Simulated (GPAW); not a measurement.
# Pb (Fm-3m) in GPAW: notebook

The runs below take Pb through equation of state, band structure, with PBEsol+D3(BJ), PBE+D4, BLYP, PBE, BP86+D4.

Program: GPAW 26.7.0. These are calculated values, not measurements. Logs are shortened: lines on timing, memory, paths and dates and some standing lists are left out, and cuts for length are marked. The log counts tension as positive stress, the text compression.

## (1) The crystal as given

Symmetry: Fm-3m, No. 225, cubic system. The conventional cell has a = 4.950 Å, b = 4.950 Å, c = 4.950 Å, α = 90.00°, β = 90.00°, γ = 90.00°. Around Pb (site symmetry m-3m) lie 12 Pb at 3.50 Å.

## (2) Equation of state, PBEsol+D3(BJ)

File run.py:

```python
from ase import Atoms
from ase.calculators.mixing import SumCalculator
from ase.eos import EquationOfState
from ase.io import Trajectory
from ase.units import GPa
from dftd3.ase import DFTD3
from gpaw import GPAW, PW, setup_paths

setup_paths.insert(0, '.')

atoms = Atoms(['Pb'],
              cell=[[0.0, 2.47502, 2.47502],
                    [2.47502, 0.0, 2.47502],
                    [2.47502, 2.47502, 0.0]],
              scaled_positions=[[0.0, 0.0, 0.0]],
              pbc=True)

traj = Trajectory('eos.traj', 'w')
volumes, energies = [], []
for x in [0.94, 0.96, 0.98, 1.0, 1.02, 1.04, 1.06]:
    a = atoms.copy()
    a.set_cell(atoms.cell * x**(1 / 3), scale_atoms=True)
    calc = GPAW(mode=PW(600),
                xc='PBEsol',
                kpts={'size': (9, 9, 9), 'gamma': True},
                occupations={'name': 'fermi-dirac', 'width': 0.05},
                nbands=14,
                convergence={'density': 1e-05, 'energy': 1e-05},
                maxiter=150,
                txt=f'eos-{x:.2f}.txt')
    a.calc = SumCalculator([calc, DFTD3(method='pbesol', damping='d3bj')])
    energies.append(a.get_potential_energy())
    volumes.append(a.get_volume())
    p = -a.get_stress()[:3].mean() / GPa
    calc.write(f'eos-{x:.2f}.gpw')
    traj.write(a)
    print(f'{x:.2f} {volumes[-1]:10.4f} A^3 {energies[-1]:14.6f} eV {p:9.3f} GPa', flush=True)

v0, e0, B = EquationOfState(volumes, energies, eos='birchmurnaghan').fit()
print(f'V0 = {v0:.4f} A^3, E0 = {e0:.6f} eV, B0 = {B / GPa:.2f} GPa')
```

Potentials or basis: PAW data sets generated in the run's folder for this functional, pw.

Command:

```
$ gpaw-setup -f PBEsol Pb
$ OMP_NUM_THREADS=1 python run.py
```

The program printed:

```text
__  _  _
 | _ |_)|_||  |
 |__||  | ||/\| - 26.7.0

Input parameters:
  mode=PW(ecut=600.0),
  convergence={'density': 1e-05, 'energy': 1e-05},
  kpts=MonkhorstPack(size=(9, 9, 9), gamma=True),
  maxiter=150,
  nbands=14,
  occupations=Occupations(name='fermi-dirac', width=0.05),
  xc=XC(name='PBEsol')

Diagonalizing LCAO Hamiltonian
Converting LCAO to pw mode

       Pb

Atoms  # Å, Bohr magnetons
|   | symbol |        x |        y |        z |    initial magnetic moments |
|---|--------|----------|----------|----------|-----------------------------|
| 0 |     Pb | 0.000000 | 0.000000 | 0.000000 | ( 0.0000,  0.0000,  0.0000) |

Unit cell  # Å
| periodic |        x |        y |        z |  lengths |    angles |
|----------|----------|----------|----------|----------|-----------|
|      yes | 0.000000 | 2.424495 | 2.424495 | 3.428754 | 60.000000 |
|      yes | 2.424495 | 0.000000 | 2.424495 | 3.428754 | 60.000000 |
|      yes | 2.424495 | 2.424495 | 0.000000 | 3.428754 | 60.000000 |

Number of symmetries: 48
Symmetry operations  # r_c * U_cc + t_c -> r_c
|    | kind |            matrix            |
|----|------|------------------------------|
|  0 |  σ   |  1, 0, 0,  1, 0,-1,  1,-1, 0 |
|  1 |  C2  |  1, 0, 0,  1,-1, 0,  1, 0,-1 |
|  2 |  E   |  1, 0, 0,  0, 1, 0,  0, 0, 1 |
|  3 |  σ   |  1, 0, 0,  0, 0, 1,  0, 1, 0 |
|  4 |  C4  |  1, 0,-1,  1, 0, 0,  1,-1, 0 |
|  5 |  S6  |  1, 0,-1,  1,-1, 0,  1, 0, 0 |
|  6 |  σ   |  1, 0,-1,  0, 1,-1,  0, 0,-1 |
|  7 |  C3  |  1, 0,-1,  0, 0,-1,  0, 1,-1 |
|  8 |  S6  |  1,-1, 0,  1, 0, 0,  1, 0,-1 |
|  9 |  C4  |  1,-1, 0,  1, 0,-1,  1, 0, 0 |
| 10 |  C3  |  1,-1, 0,  0,-1, 1,  0,-1, 0 |
| 11 |  σ   |  1,-1, 0,  0,-1, 0,  0,-1, 1 |
| 12 |  σ   |  0, 1, 0,  1, 0, 0,  0, 0, 1 |
| 13 |  C4  |  0, 1, 0,  0, 1,-1, -1, 1, 0 |
| 14 |  C3  |  0, 1, 0,  0, 0, 1,  1, 0, 0 |
| 15 |  S6  |  0, 1, 0, -1, 1, 0,  0, 1,-1 |
| 16 |  C2  |  0, 1,-1,  1, 0,-1,  0, 0,-1 |
| 17 |  σ   |  0, 1,-1,  0, 1, 0, -1, 1, 0 |
| 18 |  S4  |  0, 1,-1,  0, 0,-1,  1, 0,-1 |
| 19 |  C4  |  0, 1,-1, -1, 1, 0,  0, 1, 0 |
| 20 |  C3  |  0, 0, 1,  1, 0, 0,  0, 1, 0 |
| 21 |  σ   |  0, 0, 1,  0, 1, 0,  1, 0, 0 |
| 22 |  S6  |  0, 0, 1,  0,-1, 1, -1, 0, 1 |
| 23 |  C4  |  0, 0, 1, -1, 0, 1,  0,-1, 1 |
| 24 |  S4  |  0, 0,-1,  1, 0,-1,  0, 1,-1 |
| 25 |  C3  |  0, 0,-1,  0, 1,-1,  1, 0,-1 |
| 26 |  C2  |  0, 0,-1,  0,-1, 0, -1, 0, 0 |
| 27 |  S6  |  0, 0,-1, -1, 0, 0,  0,-1, 0 |
| 28 |  S4  |  0,-1, 1,  1,-1, 0,  0,-1, 0 |
| 29 |  C4  |  0,-1, 1,  0, 0, 1, -1, 0, 1 |
| 30 |  C2  |  0,-1, 1,  0,-1, 0,  1,-1, 0 |
| 31 |  σ   |  0,-1, 1, -1, 0, 1,  0, 0, 1 |
| 32 |  C3  |  0,-1, 0,  1,-1, 0,  0,-1, 1 |
| 33 |  S6  |  0,-1, 0,  0, 0,-1, -1, 0, 0 |
| 34 |  S4  |  0,-1, 0,  0,-1, 1,  1,-1, 0 |
| 35 |  C2  |  0,-1, 0, -1, 0, 0,  0, 0,-1 |
| 36 |  C2  | -1, 1, 0,  0, 1, 0,  0, 1,-1 |
| 37 |  S6  | -1, 1, 0,  0, 1,-1,  0, 1, 0 |
| 38 |  S4  | -1, 1, 0, -1, 0, 1, -1, 0, 0 |
| 39 |  C3  | -1, 1, 0, -1, 0, 0, -1, 0, 1 |
| 40 |  S6  | -1, 0, 1,  0, 0, 1,  0,-1, 1 |
| 41 |  C2  | -1, 0, 1,  0,-1, 1,  0, 0, 1 |
| 42 |  C3  | -1, 0, 1, -1, 1, 0, -1, 0, 0 |
| 43 |  S4  | -1, 0, 1, -1, 0, 0, -1, 1, 0 |
| 44 |  C2  | -1, 0, 0,  0, 0,-1,  0,-1, 0 |
| 45 |  i   | -1, 0, 0,  0,-1, 0,  0, 0,-1 |
| 46 |  σ   | -1, 0, 0, -1, 1, 0, -1, 0, 1 |
| 47 |  C2  | -1, 0, 0, -1, 0, 1, -1, 1, 0 |

BZ-sampling:
  Number of BZ points: 729
  Number of IBZ points: 35

  Monkhorst-Pack size: [9, 9, 9]
  Monkhorst-Pack shift: [0, 0, 0]

K-points  # in reciprocal-cell coordinates
|     |                                coordinates |     weight |
|-----|--------------------------------------------|------------|
|   0 | (  0.00000000,   0.00000000,   0.00000000) | 0.00137174 |
|   1 | (  0.11111111,   0.11111111,   0.00000000) | 0.00823045 |
|   2 | (  0.11111111,   0.11111111,   0.11111111) | 0.01097394 |
|   3 | (  0.22222222,   0.11111111,   0.11111111) | 0.01646091 |
|   4 | (  0.22222222,   0.22222222,   0.00000000) | 0.00823045 |
|   5 | (  0.22222222,   0.22222222,   0.11111111) | 0.03292181 |
|   6 | (  0.22222222,   0.22222222,   0.22222222) | 0.01097394 |
|   7 | (  0.33333333,   0.22222222,   0.11111111) | 0.03292181 |
|   8 | (  0.33333333,   0.22222222,   0.22222222) | 0.03292181 |
|   9 | (  0.33333333,   0.33333333,  -0.33333333) | 0.01646091 |
| ... |                                            |            |
|  34 | (  0.44444444,   0.44444444,   0.44444444) | 0.01097394 |

Plane wave coefficients: 963
Cutoff: 600.0 eV

Spin-components: 1 (collinear spins)
Bands:           14
Projectors:      6
Spin-degeneracy: 2
Datatype:        complex128

Parallelization:
  kpt:    1
  domain: 1
  band:   1

Density:
  Valence electrons: 14.0
  Components: 1
  Grid points: [20 20 20]
  Charge: 0.0  # |e|

Potential:
  Grid points: [20 20 20]

species:
  Pb:
    name:    Lead
    Z:       82.0
    valence: 14
    core:    68
    charge:  0.0  # [|e|]
    compensation charges:
      type: gauss
      rc: 0.38  # [Å]
      lmax: 2
    cutoffs:
      filter: 2.36  # [Å]
      core: 2.43  # [Å]
    projectors
    | kind |    occ | energy [eV] | rcut [Å] |
    |------|--------|-------------|----------|
    |   6s |  2.000 |     -12.024 |    1.259 |
    |   6p |  2.000 |      -3.525 |    1.275 |
    |   5d | 10.000 |     -21.194 |    1.217 |
    |    s |        |      15.187 |    1.259 |
    |    p |        |      23.686 |    1.275 |
    |    d |        |       6.017 |    1.217 |

    Using partial waves for Pb as LCAO basis

Reference energy: -567122.994260  # eV

eigensolver:
  PPCG
  Converge bands: occupied
  niter=2

density mixing:
  MSR1-Mixer
  Pratt-step length: 0.05
  Maximum mixing coefficient: 0.75
  Old densities: 10
  SVD Regularization: 0.005
  Good broyden scale: 1.0
  Trust region scale: 1.0
  Backstep threshold: 4.0
  History deletion threshold: 6.0
  Fourier metric: weight=20.0, sigma=0.015

occupation numbers:
  Fermi-Dirac:
    width: 0.0500  # eV

poisson solver:
  ecut: 4800.0  # eV

xc functional:
  name: PBEsol with 2 nearest neighbor stencil

convergence criteria:
- Maximum integral of absolute [dens]ity change: 1e-05 electrons / valence electron
- Maximum [total energy] change in last 3 cyles: 1e-05 eV / valence electron
- Maximum integral of absolute [eigenst]ate change: 4e-08 eV^2 / valence electron
maximum number of iterations: 150

SCF iterations
|iter     | |      energy | eigst |  dens |
|---------|-|-------------|-------|-------|
|iter:   1| |   -4.275459 | -0.19 |       |
|iter:   2| |   -4.274371 | -2.34 | -1.76 |
|iter:   3| |   -4.257600 | -2.56 | -1.80 |
|iter:   4| |   -4.257301 | -3.61 | -2.33 |
|iter:   5| |   -4.257359 | -4.46 | -2.75 |
|iter:   6| |   -4.257361c| -6.34 | -3.87 |
|iter:   7| |   -4.257361c| -6.77 | -4.32 |
|iter:   8| |   -4.257361c| -8.05c| -5.18c|

Converged in 8 steps
Energy contributions relative to reference atoms: (reference = -567122.994260)

Energy contributions:
  Kinetic:           9.485339
  Coulomb:          -9.113507
  Zero:             -0.014232
  External:          0.000000
  Xc:               -4.613199
  Entropy:          -0.003525
  Spinorbit:         0.000000
  ----------------------------
  Free energy:      -4.259124
  Extrapolated:     -4.257361

dipole moment: (-20.520534, -20.520534, -20.520534)  # |e|*Ang

Fermi level: 7.976
Eigenvalues  # (at kpt = [0.000, 0.000, 0.000])
| band index |      eig [eV] | occ [0-2] |
|------------|---------------|-----------|
|          0 |        -8.871 |     2.000 |
|          1 |        -8.871 |     2.000 |
|          2 |        -8.871 |     2.000 |
|          3 |        -8.700 |     2.000 |
|          4 |        -8.700 |     2.000 |
|          5 |        -3.970 |     2.000 |
|          6 |        16.056 |     0.000 |
|          7 |        16.056 |     0.000 |
|          8 |        16.056 |     0.000 |
|          9 |        18.032 |     0.000 |
|         10 |        20.367 |     0.000 |
|         11 |        21.109 |     0.000 |
|         12 |        21.109 |     0.000 |
|         13 |        21.109 |     0.000 |

No gap
No difference between direct/indirect transitions

Stress tensor  # eV/Ang^3
|         x |         y |         z |
|-----------|-----------|-----------|
| -0.015256 | -0.000000 |  0.000000 |
| -0.000000 | -0.015256 |  0.000000 |
|  0.000000 |  0.000000 | -0.015256 |

# Writing to eos-0.94.gpw (mode='')
```

Run time: 58 s. Hardware: 1 thread of Arm Neoverse V1, shared host; peak memory 0.16 GiB.

Results:

```yaml
Equilibrium_volume: "28.37 Å³/atom (rough: see the caveat)"
Bulk_modulus: 59 GPa (rough)
```

Energy against volume, from the lowest point:
| volume (Å³/atom) | energy (meV/atom) |
| --- | --- |
| 28.503 | 0.00 |
| 29.110 | 3.28 |
| 29.716 | 10.55 |
| 30.323 | 21.37 |
| 30.929 | 35.29 |
| 31.535 | 51.95 |
| 32.142 | 70.85 |

Caveat: the minimum lies near or beyond the end of the volumes run.

## (3) Equation of state, PBE+D4

File run.py:

```python
import spglib
from ase import Atoms
from ase.calculators.mixing import SumCalculator
from ase.eos import EquationOfState
from ase.io import Trajectory, read
from ase.units import GPa
from dftd4.ase import DFTD4
from gpaw import GPAW, PW

atoms = read('Pb.cif')
cell, positions, numbers = spglib.find_primitive(
    (atoms.cell[:], atoms.get_scaled_positions(), atoms.numbers), symprec=1e-4)
atoms = Atoms(numbers, cell=cell, scaled_positions=positions, pbc=True)

traj = Trajectory('eos.traj', 'w')
volumes, energies = [], []
for x in [0.94, 0.96, 0.98, 1.0, 1.02, 1.04, 1.06]:
    a = atoms.copy()
    a.set_cell(atoms.cell * x**(1 / 3), scale_atoms=True)
    calc = GPAW(mode=PW(600),
                xc='PBE',
                kpts={'size': (9, 9, 9), 'gamma': True},
                occupations={'name': 'fermi-dirac', 'width': 0.05},
                nbands=14,
                convergence={'density': 1e-05, 'energy': 1e-05},
                maxiter=150,
                txt=f'eos-{x:.2f}.txt')
    a.calc = SumCalculator([calc, DFTD4(method='pbe')])
    energies.append(a.get_potential_energy())
    volumes.append(a.get_volume())
    p = -a.get_stress()[:3].mean() / GPa
    calc.write(f'eos-{x:.2f}.gpw')
    traj.write(a)
    print(f'{x:.2f} {volumes[-1]:10.4f} A^3 {energies[-1]:14.6f} eV {p:9.3f} GPa', flush=True)

v0, e0, B = EquationOfState(volumes, energies, eos='birchmurnaghan').fit()
print(f'V0 = {v0:.4f} A^3, E0 = {e0:.6f} eV, B0 = {B / GPa:.2f} GPa')
```

File Pb.cif:

```cif
data_Pb
_cell_length_a 4.95004000
_cell_length_b 4.95004000
_cell_length_c 4.95004000
_cell_angle_alpha 90.00000000
_cell_angle_beta 90.00000000
_cell_angle_gamma 90.00000000
_space_group_name_H-M_alt 'Fm-3m'
_space_group_name_Hall '-F 4 2 3'
_space_group_IT_number 225
loop_
_space_group_symop_operation_xyz
'x,y,z'
'-x,-y,-z'
'-y,x,z'
'y,-x,-z'
'-x,-y,z'
'x,y,-z'
'y,-x,z'
'-y,x,-z'
'x,-y,-z'
'-x,y,z'
'-y,-x,-z'
'y,x,z'
'-x,y,-z'
'x,-y,z'
'y,x,-z'
'-y,-x,z'
'z,x,y'
'-z,-x,-y'
'z,-y,x'
'-z,y,-x'
'z,-x,-y'
'-z,x,y'
'z,y,-x'
'-z,-y,x'
'-z,x,-y'
'z,-x,y'
'-z,-y,-x'
'z,y,x'
'-z,-x,y'
'z,x,-y'
'-z,y,x'
'z,-y,-x'
'y,z,x'
'-y,-z,-x'
'x,z,-y'
'-x,-z,y'
'-y,z,-x'
'y,-z,x'
'-x,z,y'
'x,-z,-y'
'-y,-z,x'
'y,z,-x'
'-x,-z,-y'
'x,z,y'
'y,-z,-x'
'-y,z,x'
'x,-z,y'
'-x,z,-y'
'x,y+1/2,z+1/2'
'-x,-y+1/2,-z+1/2'
'-y,x+1/2,z+1/2'
[... 62 lines left out ...]
'-z+1/2,-x,-y+1/2'
'z+1/2,-y,x+1/2'
'-z+1/2,y,-x+1/2'
'z+1/2,-x,-y+1/2'
'-z+1/2,x,y+1/2'
'z+1/2,y,-x+1/2'
'-z+1/2,-y,x+1/2'
'-z+1/2,x,-y+1/2'
'z+1/2,-x,y+1/2'
'-z+1/2,-y,-x+1/2'
'z+1/2,y,x+1/2'
'-z+1/2,-x,y+1/2'
'z+1/2,x,-y+1/2'
'-z+1/2,y,x+1/2'
'z+1/2,-y,-x+1/2'
'y+1/2,z,x+1/2'
'-y+1/2,-z,-x+1/2'
'x+1/2,z,-y+1/2'
'-x+1/2,-z,y+1/2'
'-y+1/2,z,-x+1/2'
'y+1/2,-z,x+1/2'
'-x+1/2,z,y+1/2'
'x+1/2,-z,-y+1/2'
'-y+1/2,-z,x+1/2'
'y+1/2,z,-x+1/2'
'-x+1/2,-z,-y+1/2'
'x+1/2,z,y+1/2'
'y+1/2,-z,-x+1/2'
'-y+1/2,z,x+1/2'
'x+1/2,-z,y+1/2'
'-x+1/2,z,-y+1/2'
'x+1/2,y+1/2,z'
'-x+1/2,-y+1/2,-z'
'-y+1/2,x+1/2,z'
'y+1/2,-x+1/2,-z'
'-x+1/2,-y+1/2,z'
'x+1/2,y+1/2,-z'
'y+1/2,-x+1/2,z'
'-y+1/2,x+1/2,-z'
'x+1/2,-y+1/2,-z'
'-x+1/2,y+1/2,z'
'-y+1/2,-x+1/2,-z'
'y+1/2,x+1/2,z'
'-x+1/2,y+1/2,-z'
'x+1/2,-y+1/2,z'
'y+1/2,x+1/2,-z'
'-y+1/2,-x+1/2,z'
'z+1/2,x+1/2,y'
'-z+1/2,-x+1/2,-y'
'z+1/2,-y+1/2,x'
'-z+1/2,y+1/2,-x'
'z+1/2,-x+1/2,-y'
'-z+1/2,x+1/2,y'
'z+1/2,y+1/2,-x'
'-z+1/2,-y+1/2,x'
'-z+1/2,x+1/2,-y'
'z+1/2,-x+1/2,y'
'-z+1/2,-y+1/2,-x'
'z+1/2,y+1/2,x'
'-z+1/2,-x+1/2,y'
'z+1/2,x+1/2,-y'
'-z+1/2,y+1/2,x'
'z+1/2,-y+1/2,-x'
'y+1/2,z+1/2,x'
'-y+1/2,-z+1/2,-x'
'x+1/2,z+1/2,-y'
'-x+1/2,-z+1/2,y'
'-y+1/2,z+1/2,-x'
'y+1/2,-z+1/2,x'
'-x+1/2,z+1/2,y'
'x+1/2,-z+1/2,-y'
'-y+1/2,-z+1/2,x'
'y+1/2,z+1/2,-x'
'-x+1/2,-z+1/2,-y'
'x+1/2,z+1/2,y'
'y+1/2,-z+1/2,-x'
'-y+1/2,z+1/2,x'
'x+1/2,-z+1/2,y'
'-x+1/2,z+1/2,-y'
loop_
_atom_site_label
_atom_site_type_symbol
_atom_site_symmetry_multiplicity
_atom_site_Wyckoff_symbol
_atom_site_fract_x
_atom_site_fract_y
_atom_site_fract_z
_atom_site_occupancy
Pb1 Pb 4 a 0.0000000000 0.0000000000 0.0000000000 1
```

Potentials or basis: GPAW PAW data sets (gpaw-data 1.2.1), pw.

Command:

```
$ OMP_NUM_THREADS=1 python run.py
```

It took 55 s on 1 thread of Arm Neoverse V1, shared host; peak memory 0.2 GiB.

The run converged. Its results:

```yaml
Equilibrium_volume: 30.22 Å³/atom
Bulk_modulus: 48 GPa
Pressure_derivative_of_the_bulk_modulus: "5.2 (rough: it moves with the points fitted)"
```

Energy against volume, from the lowest point:
```
volume (Å³/atom)  energy (meV/atom)
          28.503              16.31
          29.110               6.54
          29.716               1.28
          30.323               0.00
          30.929               2.32
          31.535               7.78
          32.142              15.92
```

Spin-orbit coupling is left out, which matters for the levels of Pb.

[end of part 1 of 2]
